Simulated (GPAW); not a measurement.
# ZnS (F-43m) in GPAW: notebook

The runs below take ZnS through band structure, equation of state, with revTPSS, PBE.

All numbers are computed with GPAW 26.7.0; they aren't measurements. Logs are shortened: lines on timing, memory, paths and dates and some standing lists are left out, and cuts for length are marked. The log counts tension as positive stress, the text compression.

**Measured values to compare with.**

From “Electronic, vibrational, and thermodynamic properties of ZnS (zincblende and rocksalt structure)”, 2009, arxiv:0911.5022, for a bulk crystal of ZnS: band gap 3.85 eV (direct) at 19 K; bulk modulus 76.9 GPa.

How close the calculation comes is told below.

## 1. The crystal as given

The structure is cubic, space group F-43m (No. 216). The conventional cell has a = 5.404 Å, b = 5.404 Å, c = 5.404 Å, α = 90.00°, β = 90.00°, γ = 90.00°. Around Zn (site symmetry -43m) lie 4 S at 2.34 Å. S (site symmetry -43m) has 4 Zn at 2.34 Å as nearest neighbours.

## 2. Band structure, revTPSS

The input, run.py:

```python
from ase import Atoms
from ase.dft.bandgap import bandgap
from ase.io import write
from ase.units import GPa
from gpaw import GPAW, PW

atoms = Atoms(['Zn', 'S'],
              cell=[[0.0, 2.702, 2.702],
                    [2.702, 0.0, 2.702],
                    [2.702, 2.702, 0.0]],
              scaled_positions=[[0.75, 0.75, 0.75],
                                [0.0, 0.0, 0.0]],
              pbc=True)

calc = GPAW(mode=PW(600),
            xc='MGGA_X_REVTPSS+MGGA_C_REVTPSS',
            kpts={'size': (7, 7, 7), 'gamma': True},
            occupations={'name': 'fermi-dirac', 'width': 0.05},
            nbands=18,
            convergence={'density': 1e-05, 'energy': 1e-05},
            eigensolver='davidson',
            maxiter=150,
            txt='gpaw.txt')
atoms.calc = calc
energy = atoms.get_potential_energy()
forces = atoms.get_forces()
stress = atoms.get_stress()
calc.write('gs.gpw')
write('result.traj', atoms)
print(f'Energy: {energy:.6f} eV')
print('Forces (eV/A):')
print(forces.round(4))
print('Stress (GPa):', (stress / GPa).round(3))
print('Fermi level:', round(calc.get_fermi_level(), 4), 'eV')
print(f'Gap: {bandgap(calc)[0]:.4f} eV, direct: {bandgap(calc, direct=True)[0]:.4f} eV')

path = atoms.cell.bandpath('GXWKGLUWLK,UX', npoints=60, eps=1e-4)
bs_calc = calc.fixed_density(kpts=path, symmetry='off', nbands=28,
                             convergence={'bands': 'CBM+6.0', 'eigenstates': 1e-6}, txt='bands.txt')
bs = bs_calc.band_structure()
bs.write('bs.json')
print(f'Gap on the path: {bandgap(bs_calc)[0]:.4f} eV')
```

Potentials or basis: GPAW PAW data sets (gpaw-data 1.2.1), pw.

Command:

```console
> OMP_NUM_THREADS=1 python run.py
```

gpaw.txt:

```text
__  _  _
 | _ |_)|_||  |
 |__||  | ||/\| - 26.7.0

Input parameters:
  mode=PW(ecut=600.0),
  convergence={'density': 1e-05, 'energy': 1e-05},
  eigensolver=Davidson(niter=2),
  kpts=MonkhorstPack(size=(7, 7, 7), gamma=True),
  maxiter=150,
  nbands=18,
  occupations=Occupations(name='fermi-dirac', width=0.05),
  xc=XC(name='MGGA_X_REVTPSS+MGGA_C_REVTPSS')

Diagonalizing LCAO Hamiltonian
Converting LCAO to pw mode

                    Zn

       S

Atoms  # Å, Bohr magnetons
|   | symbol |        x |        y |        z |    initial magnetic moments |
|---|--------|----------|----------|----------|-----------------------------|
| 0 |     Zn | 4.053000 | 4.053000 | 4.053000 | ( 0.0000,  0.0000,  0.0000) |
| 1 |      S | 0.000000 | 0.000000 | 0.000000 | ( 0.0000,  0.0000,  0.0000) |

Unit cell  # Å
| periodic |        x |        y |        z |  lengths |    angles |
|----------|----------|----------|----------|----------|-----------|
|      yes | 0.000000 | 2.702000 | 2.702000 | 3.821205 | 60.000000 |
|      yes | 2.702000 | 0.000000 | 2.702000 | 3.821205 | 60.000000 |
|      yes | 2.702000 | 2.702000 | 0.000000 | 3.821205 | 60.000000 |

Number of symmetries: 24
Symmetry operations  # r_c * U_cc + t_c -> r_c
|    | kind |            matrix            |
|----|------|------------------------------|
|  0 |  E   |  1, 0, 0,  0, 1, 0,  0, 0, 1 |
|  1 |  σ   |  1, 0, 0,  0, 0, 1,  0, 1, 0 |
|  2 |  σ   |  1, 0,-1,  0, 1,-1,  0, 0,-1 |
|  3 |  C3  |  1, 0,-1,  0, 0,-1,  0, 1,-1 |
|  4 |  C3  |  1,-1, 0,  0,-1, 1,  0,-1, 0 |
|  5 |  σ   |  1,-1, 0,  0,-1, 0,  0,-1, 1 |
|  6 |  σ   |  0, 1, 0,  1, 0, 0,  0, 0, 1 |
|  7 |  C3  |  0, 1, 0,  0, 0, 1,  1, 0, 0 |
|  8 |  C2  |  0, 1,-1,  1, 0,-1,  0, 0,-1 |
|  9 |  S4  |  0, 1,-1,  0, 0,-1,  1, 0,-1 |
| 10 |  C3  |  0, 0, 1,  1, 0, 0,  0, 1, 0 |
| 11 |  σ   |  0, 0, 1,  0, 1, 0,  1, 0, 0 |
| 12 |  S4  |  0, 0,-1,  1, 0,-1,  0, 1,-1 |
| 13 |  C3  |  0, 0,-1,  0, 1,-1,  1, 0,-1 |
| 14 |  S4  |  0,-1, 1,  1,-1, 0,  0,-1, 0 |
| 15 |  C2  |  0,-1, 1,  0,-1, 0,  1,-1, 0 |
| 16 |  C3  |  0,-1, 0,  1,-1, 0,  0,-1, 1 |
| 17 |  S4  |  0,-1, 0,  0,-1, 1,  1,-1, 0 |
| 18 |  S4  | -1, 1, 0, -1, 0, 1, -1, 0, 0 |
| 19 |  C3  | -1, 1, 0, -1, 0, 0, -1, 0, 1 |
| 20 |  C3  | -1, 0, 1, -1, 1, 0, -1, 0, 0 |
| 21 |  S4  | -1, 0, 1, -1, 0, 0, -1, 1, 0 |
| 22 |  σ   | -1, 0, 0, -1, 1, 0, -1, 0, 1 |
| 23 |  C2  | -1, 0, 0, -1, 0, 1, -1, 1, 0 |

BZ-sampling:
  Number of BZ points: 343
  Number of IBZ points: 20

  Monkhorst-Pack size: [7, 7, 7]
  Monkhorst-Pack shift: [0, 0, 0]

K-points  # in reciprocal-cell coordinates
|     |                                coordinates |     weight |
|-----|--------------------------------------------|------------|
|   0 | (  0.00000000,   0.00000000,   0.00000000) | 0.00291545 |
|   1 | (  0.14285714,   0.14285714,   0.00000000) | 0.01749271 |
|   2 | (  0.14285714,   0.14285714,   0.14285714) | 0.02332362 |
|   3 | (  0.28571429,   0.14285714,   0.14285714) | 0.03498542 |
|   4 | (  0.28571429,   0.28571429,   0.00000000) | 0.01749271 |
|   5 | (  0.28571429,   0.28571429,   0.14285714) | 0.06997085 |
|   6 | (  0.28571429,   0.28571429,   0.28571429) | 0.02332362 |
|   7 | (  0.42857143,  -0.28571429,  -0.28571429) | 0.03498542 |
|   8 | (  0.42857143,   0.28571429,  -0.42857143) | 0.13994169 |
|   9 | (  0.42857143,   0.28571429,  -0.28571429) | 0.06997085 |
| ... |                                            |            |
|  19 | (  0.42857143,   0.42857143,   0.42857143) | 0.02332362 |

Plane wave coefficients: 1363
Cutoff: 600.0 eV

Spin-components: 1 (collinear spins)
Bands:           18
Projectors:      11
Spin-degeneracy: 2
Datatype:        complex128

Parallelization:
  kpt:    1
  domain: 1
  band:   1

Density:
  Valence electrons: 18.0
  Components: 1
  Grid points: [24 24 24]
  Charge: 0.0  # |e|

Potential:
  Grid points: [24 24 24]

species:
  Zn:
    name:    Zinc
    Z:       30.0
    valence: 12
    core:    18
    charge:  0.0  # [|e|]
    compensation charges:
      type: gauss
      rc: 0.37  # [Å]
      lmax: 2
    cutoffs:
      filter: 2.14  # [Å]
      core: 2.28  # [Å]
    projectors
    | kind |    occ | energy [eV] | rcut [Å] |
    |------|--------|-------------|----------|
    |   4s |  2.000 |      -5.977 |    1.286 |
    |   4p |  0.000 |      -1.117 |    1.270 |
    |   3d | 10.000 |     -10.142 |    1.180 |
    |    s |        |      21.234 |    1.286 |
    |    p |        |      26.095 |    1.270 |
    |    d |        |      17.070 |    1.180 |

    Using partial waves for Zn as LCAO basis

  S:
    name:    Sulfur
    Z:       16.0
    valence: 6
    core:    10
    charge:  0.0  # [|e|]
    compensation charges:
      type: gauss
      rc: 0.24  # [Å]
      lmax: 2
    cutoffs:
      filter: 1.77  # [Å]
      core: 1.66  # [Å]
    projectors
    | kind |    occ | energy [eV] | rcut [Å] |
    |------|--------|-------------|----------|
    |   3s |  2.000 |     -17.254 |    0.974 |
    |   3p |  4.000 |      -7.008 |    0.979 |
    |    s |        |       9.957 |    0.974 |
    |    p |        |      20.203 |    0.979 |
    |    d |        |       0.000 |    0.900 |

    Using partial waves for S as LCAO basis

Reference energy: -59718.946550  # eV

eigensolver:
  Davidson
  Converge bands: occupied
  niter=2

density mixing:
  MSR1-Mixer
  Pratt-step length: 0.05
  Maximum mixing coefficient: 0.75
  Old densities: 10
  SVD Regularization: 0.005
  Good broyden scale: 1.0
  Trust region scale: 1.0
  Backstep threshold: 4.0
  History deletion threshold: 6.0
  Fourier metric: weight=20.0, sigma=0.015

occupation numbers:
  Fermi-Dirac:
    width: 0.0500  # eV

poisson solver:
  ecut: 4800.0  # eV

xc functional:
  name: MGGA_X_REVTPSS+MGGA_C_REVTPSS with 2 nearest neighbor stencil

convergence criteria:
- Maximum integral of absolute [dens]ity change: 1e-05 electrons / valence electron
- Maximum [total energy] change in last 3 cyles: 1e-05 eV / valence electron
- Maximum integral of absolute [eigenst]ate change: 4e-08 eV^2 / valence electron
maximum number of iterations: 150

SCF iterations
|iter     | |      energy | eigst |  dens |
|---------|-|-------------|-------|-------|
|iter:   1| |   59.933620 | +2.49 |       |
|iter:   2| |   -0.726669 | +1.00 | -0.78 |
|iter:   3| |   -2.405257 | +0.37 | -1.14 |
|iter:   4| |   -2.036323 | -1.15 | -1.15 |
|iter:   5| |   -1.900928 | -1.63 | -1.32 |
|iter:   6| |   -2.048321 | -1.63 | -1.53 |
|iter:   7| |   -2.043259 | -2.55 | -1.57 |
|iter:   8| |   -1.955037 | -2.54 | -1.59 |
|iter:   9| |   -1.939580 | -3.16 | -1.73 |
|iter:  10| |   -1.937943 | -3.89 | -1.84 |
|iter:  11| |   -1.929637 | -3.83 | -1.88 |
|iter:  12| |   -1.913066 | -2.70 | -1.97 |
|iter:  13| |   -1.914011 | -3.49 | -2.45 |
|iter:  14| |   -1.914069 | -4.87 | -3.27 |
|iter:  15| |   -1.914083c| -5.18 | -3.48 |
|iter:  16| |   -1.914080c| -6.62 | -4.08 |
|iter:  17| |   -1.914080c| -7.41c| -4.67 |
|iter:  18| |   -1.914080c| -8.87c| -5.46c|

Converged in 18 steps
Energy contributions relative to reference atoms: (reference = -59718.946550)

Energy contributions:
  Kinetic:           6.175731
  Coulomb:          -4.840667
  Zero:             -0.009541
  External:          0.000000
  Xc:               -3.239603
  Entropy:          -0.000000
  Spinorbit:         0.000000
  ----------------------------
  Free energy:      -1.914080
  Extrapolated:     -1.914080

dipole moment: (-14.533963, -14.533963, -14.533963)  # |e|*Ang

Fermi level: 4.893
Eigenvalues  # (at kpt = [0.000, 0.000, 0.000])
| band index |      eig [eV] | occ [0-2] |
|------------|---------------|-----------|
|          0 |        -9.770 |     2.000 |
|          1 |        -2.579 |     2.000 |
|          2 |        -2.579 |     2.000 |
|          3 |        -2.579 |     2.000 |
|          4 |        -2.070 |     2.000 |
|          5 |        -2.070 |     2.000 |
[... 10 lines left out ...]
|         16 |        18.315 |     0.000 |
|         17 |        18.315 |     0.000 |

Gap: 2.180 eV
Transition (v -> c):
  (s=0, k=0, n=8, [0.00, 0.00, 0.00]) -> (s=0, k=0, n=9, [0.00, 0.00, 0.00])
No difference between direct/indirect transitions

Forces  # eV/Ang
|        x |        y |        z |
|----------|----------|----------|
|  0.00000 | -0.00000 |  0.00000 |  # Zn   0
| -0.00000 |  0.00000 | -0.00000 |  # S    1

Stress tensor  # eV/Ang^3
|         x |         y |         z |
|-----------|-----------|-----------|
| -0.003593 |  0.000000 |  0.000000 |
|  0.000000 | -0.003593 |  0.000000 |
|  0.000000 |  0.000000 | -0.003593 |

# Writing to gs.gpw (mode='')
```

It took 3.4 min on 1 thread of Arm Neoverse V1, shared host; peak memory 0.32 GiB.

What came out:

```yaml
Free_energy: -1.9141 eV
Pressure: 0.6 GPa
Band_gap_on_the_k_mesh: 2.18 eV, direct
Band_gap_along_the_path: 2.18 eV, direct
```

Levels at the corners of the path, in eV from the valence-band top:
| point | band 7 | band 8 | band 9 | band 10 | band 11 | band 12 |
| --- | --- | --- | --- | --- | --- | --- |
| Γ | 0.00 | 0.00 | 0.00 | 2.18 | 6.56 | 6.56 |
| X | -4.54 | -2.27 | -2.27 | 3.35 | 4.17 | 11.08 |
| W | -4.59 | -2.82 | -2.77 | 5.65 | 6.23 | 8.01 |
| K | -4.63 | -3.18 | -1.84 | 4.15 | 6.05 | 9.46 |
| Γ | 0.00 | 0.00 | 0.00 | 2.18 | 6.56 | 6.56 |
| L | -5.35 | -0.88 | -0.88 | 3.43 | 7.03 | 7.03 |
| U | -4.63 | -3.18 | -1.84 | 4.15 | 6.05 | 9.46 |
| W | -4.59 | -2.82 | -2.77 | 5.65 | 6.23 | 8.01 |
| L | -5.35 | -0.88 | -0.88 | 3.43 | 7.03 | 7.03 |
| K | -4.63 | -3.18 | -1.84 | 4.15 | 6.05 | 9.46 |
| U | -4.63 | -3.18 | -1.84 | 4.15 | 6.05 | 9.46 |
| X | -4.54 | -2.27 | -2.27 | 3.35 | 4.17 | 11.08 |

Caveat: the PAW data sets were made with another functional, which shifts forces and pressure a little.

## 3. Equation of state, PBE

The input, run.py:

```python
from ase.eos import EquationOfState
from ase.io import Trajectory, read
from ase.units import GPa
from gpaw import GPAW, PW, setup_paths

setup_paths.insert(0, '.')

atoms = read('ZnS.xyz')

traj = Trajectory('eos.traj', 'w')
volumes, energies = [], []
for x in [0.94, 0.96, 0.98, 1.0, 1.02, 1.04, 1.06]:
    a = atoms.copy()
    a.set_cell(atoms.cell * x**(1 / 3), scale_atoms=True)
    calc = GPAW(mode=PW(600),
                xc='PBE',
                kpts={'size': (7, 7, 7), 'gamma': True},
                occupations={'name': 'fermi-dirac', 'width': 0.05},
                setups={'S': 'jth', 'Zn': 'jth'},
                nbands=-9,
                convergence={'density': 1e-05, 'energy': 1e-05},
                maxiter=150,
                txt=f'eos-{x:.2f}.txt')
    a.calc = calc
    energies.append(a.get_potential_energy(force_consistent=True))
    volumes.append(a.get_volume())
    p = -a.get_stress()[:3].mean() / GPa
    calc.write(f'eos-{x:.2f}.gpw')
    traj.write(a)
    print(f'{x:.2f} {volumes[-1]:10.4f} A^3 {energies[-1]:14.6f} eV {p:9.3f} GPa', flush=True)

v0, e0, B = EquationOfState(volumes, energies, eos='birchmurnaghan').fit()
print(f'V0 = {v0:.4f} A^3, E0 = {e0:.6f} eV, B0 = {B / GPa:.2f} GPa')
```

The input, ZnS.xyz:

```xyz
2
Lattice="0.0000000000 2.7020000000 2.7020000000 2.7020000000 0.0000000000 2.7020000000 2.7020000000 2.7020000000 0.0000000000" Properties=species:S:1:pos:R:3 pbc="T T T"
Zn     4.0530000000      4.0530000000      4.0530000000
S      0.0000000000      0.0000000000      0.0000000000
```

Potentials or basis: JTH PAW 2.0, PBE, pw.

Command:

```console
> OMP_NUM_THREADS=1 python run.py
```

Run time: 88 s. Hardware: 1 thread of Arm Neoverse V1, shared host; peak memory 0.2 GiB.

It converged, with:

| Property | Result |
| --- | --- |
| Equilibrium volume | 20.08 Å³/atom |
| Bulk modulus | 74 GPa |
| Pressure derivative of the bulk modulus | 4.4 (rough: it moves with the points fitted) |

Energy against volume, from the lowest point:
```
volume (Å³/atom)  energy (meV/atom)
          18.543              31.38
          18.938              16.63
          19.332               7.00
          19.727               1.71
          20.121               0.00
          20.516               2.17
          20.910               7.41
```

Caveat: the program truncates these outside data sets. PBE usually gives volumes a little too large and moduli too small.

## 4. Equation of state, PBE

The input, run.py:

```python
from ase.eos import EquationOfState
from ase.io import Trajectory, read
from ase.units import GPa
from gpaw import GPAW

atoms = read('POSCAR')

traj = Trajectory('eos.traj', 'w')
volumes, energies = [], []
for x in [0.94, 0.96, 0.98, 1.0, 1.02, 1.04, 1.06]:
    a = atoms.copy()
    a.set_cell(atoms.cell * x**(1 / 3), scale_atoms=True)
    calc = GPAW(mode='lcao',
                h=0.18,
                basis='sz(dzp)',
                xc='PBE',
                kpts={'size': (7, 7, 7), 'gamma': True},
                occupations={'name': 'fermi-dirac', 'width': 0.05},
                convergence={'density': 1e-05, 'energy': 1e-05},
                maxiter=150,
                txt=f'eos-{x:.2f}.txt')
    a.calc = calc
    energies.append(a.get_potential_energy(force_consistent=True))
    volumes.append(a.get_volume())
    calc.write(f'eos-{x:.2f}.gpw')
    traj.write(a)
    print(f'{x:.2f} {volumes[-1]:10.4f} A^3 {energies[-1]:14.6f} eV', flush=True)

v0, e0, B = EquationOfState(volumes, energies, eos='birchmurnaghan').fit()
print(f'V0 = {v0:.4f} A^3, E0 = {e0:.6f} eV, B0 = {B / GPa:.2f} GPa')
```

The input, POSCAR:

```
ZnS
1.0
    0.0000000000      2.7020000000      2.7020000000
    2.7020000000      0.0000000000      2.7020000000
    2.7020000000      2.7020000000      0.0000000000
Zn S
1 1
Direct
    0.7500000000      0.7500000000      0.7500000000
    0.0000000000      0.0000000000      0.0000000000
```

Potentials or basis: GPAW PAW data sets (gpaw-data 1.2.1), lcao:sz(dzp).

Command:

```console
> OMP_NUM_THREADS=1 python run.py
```

Log:

```text
__  _  _
 | _ |_)|_||  |
 |__||  | ||/\| - 26.7.0

Input parameters:
  mode=LCAO(),
  basis={'default': 'sz(dzp)'},
  convergence={'density': 1e-05, 'energy': 1e-05},
  h=0.18,
  kpts=MonkhorstPack(size=(7, 7, 7), gamma=True),
  maxiter=150,
  occupations=Occupations(name='fermi-dirac', width=0.05),
  xc=XC(name='PBE')

                    Zn

       S

Atoms  # Å, Bohr magnetons
|   | symbol |        x |        y |        z |    initial magnetic moments |
|---|--------|----------|----------|----------|-----------------------------|
| 0 |     Zn | 3.970262 | 3.970262 | 3.970262 | ( 0.0000,  0.0000,  0.0000) |
| 1 |      S | 0.000000 | 0.000000 | 0.000000 | ( 0.0000,  0.0000,  0.0000) |

Unit cell  # Å
[... 361 lines left out ...]
maximum number of iterations: 150

SCF iterations
|iter     | |      energy | eigst |  dens |
|---------|-|-------------|-------|-------|
|iter:   1| |   -5.234891 |      c|       |
|iter:   2| |   -5.224207 |      c| -1.35 |
|iter:   3| |   -5.183163 |      c| -1.38 |
|iter:   4| |   -5.184677 |      c| -2.00 |
|iter:   5| |   -5.184815 |      c| -2.61 |
|iter:   6| |   -5.184816c|      c| -4.01 |
|iter:   7| |   -5.184816c|      c| -4.48 |
|iter:   8| |   -5.184816c|      c| -5.38c|

Converged in 8 steps
Energy contributions relative to reference atoms: (reference = -59718.946550)

Energy contributions:
  Kinetic:          35.816454
  Coulomb:         -29.954639
  Zero:              0.188175
  External:          0.000000
  Xc:              -11.234806
  Entropy:          -0.000000
  Spinorbit:         0.000000
  ----------------------------
  Free energy:      -5.184816
  Extrapolated:     -5.184816

dipole moment: (-13.989461, -13.989461, -13.989461)  # |e|*Ang

Fermi level: 5.693
Eigenvalues  # (at kpt = [0.000, 0.000, 0.000])
| band index |      eig [eV] | occ [0-2] |
|------------|---------------|-----------|
|          0 |        -9.205 |     2.000 |
|          1 |        -1.556 |     2.000 |
|          2 |        -1.556 |     2.000 |
|          3 |        -1.556 |     2.000 |
|          4 |        -0.780 |     2.000 |
|          5 |        -0.780 |     2.000 |
|          6 |         4.609 |     2.000 |
|          7 |         4.609 |     2.000 |
|          8 |         4.611 |     2.000 |
|          9 |         6.872 |     0.000 |
|         10 |        12.572 |     0.000 |
|         11 |        12.573 |     0.000 |
|         12 |        12.573 |     0.000 |

Gap: 2.261 eV
Transition (v -> c):
  (s=0, k=0, n=8, [0.00, 0.00, 0.00]) -> (s=0, k=0, n=9, [0.00, 0.00, 0.00])
No difference between direct/indirect transitions
# Writing to eos-0.94.gpw (mode='')
```

stdout:

```text
0.94    37.0863 A^3      -5.184816 eV
0.96    37.8754 A^3      -5.235752 eV
0.98    38.6645 A^3      -5.276517 eV
1.00    39.4535 A^3      -5.307980 eV
1.02    40.2426 A^3      -5.330602 eV
1.04    41.0317 A^3      -5.344974 eV
1.06    41.8208 A^3      -5.352196 eV
<dir> UserWarning: The minimum volume of your fit is not in your volumes.  You may not have a minimum in your dataset!
  warnings.warn(
V0 = 42.2281 A^3, E0 = -5.353051 eV, B0 = 72.37 GPa
```

eos-0.96.txt:

```text
SCF iterations
|iter     | |      energy | eigst |  dens |
|---------|-|-------------|-------|-------|
|iter:   1| |   -5.288431 |      c|       |
|iter:   2| |   -5.277510 |      c| -1.34 |
|iter:   3| |   -5.234379 |      c| -1.37 |
|iter:   4| |   -5.235640 |      c| -1.99 |
|iter:   5| |   -5.235752 |      c| -2.61 |
|iter:   6| |   -5.235752c|      c| -3.99 |
[... 31 lines left out ...]
|          7 |         4.355 |     2.000 |
|          8 |         4.357 |     2.000 |
|          9 |         6.525 |     0.000 |
|         10 |        12.309 |     0.000 |
|         11 |        12.310 |     0.000 |
|         12 |        12.310 |     0.000 |

Gap: 2.168 eV
Transition (v -> c):
  (s=0, k=0, n=8, [0.00, 0.00, 0.00]) -> (s=0, k=0, n=9, [0.00, 0.00, 0.00])
No difference between direct/indirect transitions
# Writing to eos-0.96.gpw (mode='')
```

It took 68 s on 1 thread of Arm Neoverse V1, shared host; peak memory 0.18 GiB.

These settings aren't checked as converged: the numbers below hold their error.

What came out:

* Equilibrium volume: 21.11 Å³/atom (rough: see the caveat)
* Bulk modulus: 72 GPa (rough)

Caveat: the real-space grid adds noise to forces; the minimum lies near or beyond the end of the volumes run; the basis of atomic orbitals isn't converged, which shifts pressures, moduli and gaps.

## 5. Against experiment

Step 2. A measured gap of ZnS is 3.85 eV (direct; 19 K; quoted in “Electronic, vibrational, and thermodynamic properties of ZnS (zincblende and rocksalt structure)”, 2009, arxiv:0911.5022); the calculated 2.18 eV misses it by -1.67 eV. The value is that of revTPSS, without temperature or zero-point motion.

Step 3. Against the measured bulk modulus of ZnS, 76.9 GPa (quoted in “Electronic, vibrational, and thermodynamic properties of ZnS (zincblende and rocksalt structure)”, 2009, arxiv:0911.5022), the calculated 74 GPa is off by -4.4 %. The fit is for a static lattice scaled at fixed shape and fixed fractional positions.
